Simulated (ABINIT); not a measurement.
CaF2 in ABINIT: the effect of functional

Crystal: CaF2.

```xyz
3
Lattice="3.7496 0.0000 0.0000 0.0000 3.7496 0.0000 0.0000 0.0000 3.0229" Properties=species:S:1:pos:R:3 pbc="T T T"
Ca    0.0000    0.0000    1.5114
F     1.8748    0.0000    0.0000
F     0.0000    1.8748    0.0000
```

The cell comes from a database or a generator and needn't be the stable form of this composition.

Alike in all runs:

| Item | Value |
| --- | --- |
| Program | ABINIT 10.8.3 (patched build) |
| Task | band structure |
| k mesh | 7 × 7 × 9 |
| Occupations | fermi-dirac, width 0.05 eV |
| Spin | no spin polarisation |

```tsv
functional	potentials or basis	cutoff	gap on the mesh (eV)	pressure (GPa)
LDA	JTH PAW LDA v2.0	626 eV	4.96	-8.3
PBEsol	JTH PAW PBE v2.0	626 eV	5.10	-4.0
r2SCAN	JTH PAW PBE v2.0	762 eV	?	?
```

Task: What does the run with functional r2SCAN give?

Result: gap on the mesh 5.87 eV; pressure -4.2 GPa.

Caveats: the PAW data sets were made with another functional, which shifts forces and pressure a little (some runs).

A k mesh can miss the band edges.

Runs at the PBE level aren't shown here.

Wall-clock times with 3 atoms in the input: LDA band structure, 40 s; PBEsol band structure, 50 s; r2SCAN band structure, 3.2 min. They ran on one thread of Intel Xeon Platinum 8488C (Sapphire Rapids). Launch command: `abinit run.abi > log 2>&1`. The times give a sense of scale, and aren't a controlled comparison. The hosts were shared with other jobs.
